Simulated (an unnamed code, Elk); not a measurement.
# Sn by two all-electron programs

```yaml
crystal:
  lattice:
    - [-2.91585, 2.91585, 1.59065]
    - [2.91585, -2.91585, 1.59065]
    - [2.91585, 2.91585, -1.59065]
  atoms:
    - { symbol: Sn, position: [0.00000, 0.00000, 0.00000] }
    - { symbol: Sn, position: [0.75000, 0.25000, 0.50000] }
```

Atoms are numbered in the order listed.

The cell is COD entry 1534488, as deposited and not checked against the literature; nothing was relaxed.

No spin–orbit coupling, which matters for the heavy atoms here.

Methods: DFT, PBE, all-electron LAPW, scalar-relativistic (unnamed code); DFT, PBE, all-electron APW+lo, Dirac cores, scalar-relativistic bands (Elk 11.2.3 with local patches).

For LAPW: a Γ-centred 15×15×15 k mesh, Fermi–Dirac smearing of 0.05 eV, basis error target 0.5 meV/atom, no spin polarisation. Elk uses a Γ-centred 10×10×10 k mesh, Fermi–Dirac smearing of 0.0816 eV, R·Kmax = 8 on the mean sphere radius, lmax = 10.

Levels are in eV from the Fermi level of each run, named by the unnamed code's filling and matched by band index.

```csv
quantity,unnamed code,Elk,difference
"third level below zero at Z0 (-0.324, 0.676, 0.324)",-3.063,-3.094,-0.031
"highest filled level at Z0 (-0.324, 0.676, 0.324)",-2.943,-2.974,-0.031
"lowest empty level at Z0 (-0.324, 0.676, 0.324)",3.120,3.091,-0.029
"third level below zero at Γ (0.000, 0.000, 0.000)",-3.609,-3.641,-0.032
"highest filled level at Γ (0.000, 0.000, 0.000)",-1.984,-2.016,-0.032
"lowest empty level at Γ (0.000, 0.000, 0.000)",2.970,2.946,-0.024
"third empty level at Γ (0.000, 0.000, 0.000)",6.256,6.250,-0.006
"third level below zero at M (-0.500, 0.500, 0.500)",-7.553,-7.584,-0.031
"highest filled level at M (-0.500, 0.500, 0.500)",-4.828,-4.858,-0.030
"lowest empty level at M (-0.500, 0.500, 0.500)",5.024,5.004,-0.020
```

How closely do the listed levels (all under 8 eV) agree, and where least?

On average within 27 meV; the largest difference is 32 meV, for the highest filled level at Γ (0.000, 0.000, 0.000). Mesh, smearing or basis can differ between the runs, so the differences give a measure of numerical error and don't rank the programs.

Wall-clock times with 2 atoms in the input: unnamed code, 79 s on one thread (processor not recorded). The unnamed code was a development build.
